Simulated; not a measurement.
Crystal: LuSb.

```
Lu Sb
1.0
     0.00000    3.03933    3.03933
     3.03933    0.00000    3.03933
     3.03933    3.03933    0.00000
Lu Sb
1 1
Direct
  0.00000 0.00000 0.00000
  0.50000 0.50000 0.50000
```

The cell is a database's computed one.

Base run:

```yaml
Program: an electronic-structure code
Functional: PBE
Potentials_or_basis: all-electron LAPW, scalar-relativistic
Cutoff: 221 eV (chosen from the basis error)
Basis_error_allowed: 0.001 eV/atom
k_mesh: 8 × 8 × 8
Occupations: gaussian, width 0.02 eV
Spin: no spin polarisation
```

Its results: pressure 0.5 GPa.

Question: The run is repeated on the same cell with these changes: functional from PBE to LDA; occupations from gaussian, width 0.02 eV to fermi-dirac, width 0.05 eV. What comes out?

Answer: Pressure -4.6 GPa.

Wall time of the runs with 2 atoms in the input: PBE single point, 10 s; LDA band structure, 13 s. They ran on one thread of Arm Neoverse V2. This isn't a like-for-like benchmark. The hosts were shared, and the program was a development build.
